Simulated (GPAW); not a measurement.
Crystal: Sn.

```
Sn
1.0
    -2.94014    2.94014    1.59930
     2.94014   -2.94014    1.59930
     2.94014    2.94014   -1.59930
Sn
2
Direct
  0.00000 0.00000 0.00000
  0.75000 0.25000 0.50000
```

- Program: GPAW 26.7.0
- Task: relaxation of cell and atoms
- Functional: PBEsol
- Dispersion: D4
- Potentials or basis: PAW data sets generated in the run's folder for this functional
- Cutoff: 600 eV
- Basis: pw
- k mesh: 7 × 7 × 7
- Occupations: fermi-dirac, width 0.05 eV
- Spin: no spin polarisation

At the start: pressure -3.2 GPa; volume 27.65 Å³/atom.

**Question.** How do energy, volume and symmetry change on relaxing?

**Answer.** Over 6 steps the energy falls by 18.2 meV/atom and the volume is 25.99 Å³/atom (-6.0 %); space group I4_1/amd (No. 141, to 0.05 Å).

Step by step:
| step | energy change (eV) | largest force (eV/Å) | pressure (GPa) | volume (Å³) |
| --- | --- | --- | --- | --- |
| 1 | 0.0000 | 0.0000 | -3.24 | 55.30 |
| 2 | -0.0122 | 0.0000 | -2.69 | 54.64 |
| 3 | -0.0358 | 0.0000 | 0.30 | 51.73 |
| 4 | -0.0360 | 0.0000 | 0.00 | 51.99 |
| 5 | -0.0361 | 0.0000 | 0.00 | 51.99 |
| 6 | -0.0364 | 0.0000 | 0.01 | 51.98 |

Final structure:
```xyz
2
Lattice="-2.8700 2.8700 1.5777 2.8700 -2.8700 1.5777 2.8700 2.8700 -1.5777" Properties=species:S:1:pos:R:3 pbc="T T T"
Sn    0.0000    0.0000    0.0000
Sn    0.0000    2.8700    0.7889
```

Caveat: the real-space grid changes only in steps as the cell moves; pairwise dispersion overbinds metals, which lowers pressure and volume.

Time and hardware: the PBEsol+D4 cell relaxation behind this (2 atoms in its input) took 4.7 min of wall time on one thread of AMD EPYC 7571. The host was shared, so the time is rough.
